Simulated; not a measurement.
Input and command of a calculation (plane waves; scalar-relativistic PAW potentials unless the input names others):

```yaml
crystal:
  lattice:
    - [3.595635, 0.0, 0.0]
    - [0.0, 3.595635, 0.0]
    - [0.0, 0.0, 3.595635]
  atoms:
    - { symbol: Tl, position: [0.5, 0.5, 0.5] }
    - { symbol: S, position: [0.1042931221, 0.0, 0.0] }
basis:
  ecutwfc: 420
kpoints:
  mp_grid: { grid: [10, 10, 10] }
hamiltonian:
  xc: pbesol
scf:
  occupations: { method: fermi_dirac, width: 0.3 }
  n_extra_bands: 0
  max_iter: 50
output:
  forces: true
  eigenvalues: true
  stress: true
```

```bash
dft run input.yaml --threads 1 --pin off --max-ram 1331MiB --backend cpu --events-out ev --progress --plain --runs-dir out
```

Task: Will this input run?

Result: The program refuses it, because of too few bands (scf.n_extra_bands: not typed → 0). Also changed, but not at fault: scf.occupations: {"method": "gaussian", "width": 0.1} → {"method": "fermi_dirac", "width": 0.3}. With the sound run's settings it is accepted.

Abridged log:
```
Error: inconsistent input (scf.n_extra_bands, scf.occupations.method): n_bands = 10 leaves no empty band above the 10 bands per channel that the deck's 19 electrons occupy, and the occupations search for the Fermi level (a smearing at a finite width, or tetrahedra): a level found among occupied bands alone can fill a metal as an insulator; raise scf.n_extra_bands until at least 11 bands are solved (omitted, it auto-derives to 15) (see scf.n_extra_bands in the input reference)
```